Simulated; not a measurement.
**InTe: equation of state with PBE**

InTe:

```
Te In
1.0
     0.00000    3.08000    3.08000
     3.08000    0.00000    3.08000
     3.08000    3.08000    0.00000
Te In
1 1
Direct
  0.50000 0.50000 0.50000
  0.00000 0.00000 0.00000
```

* Program: an electronic-structure code
* Task: equation of state
* Functional: PBE
* Potentials or basis: built-in PAW
* Cutoff: 420 eV
* Density cutoff: 1680 eV
* k mesh: 8 × 8 × 8
* Occupations: fermi-dirac, width 0.05 eV
* Spin: no spin polarisation

The equilibrium volume is 31.19 Å³/atom (rough: see the caveat). The bulk modulus is 39 GPa (rough).

Energy against volume, from the lowest point:
```
volume (Å³/atom)  energy (meV/atom)
          27.465              70.22
          28.049              47.77
          28.634              30.30
          29.218              17.22
          29.802               8.09
          30.387               2.47
          30.971               0.00
```

All runs of the series together: 8.8 s on 1 thread of INTEL(R) XEON(R) PLATINUM 8581C CPU @ 2.30GHz (Emerald Rapids), with other jobs on the host.

Caveat: the minimum lies near or beyond the end of the volumes run. The run has no spin-orbit coupling, so splittings on Te are missing.
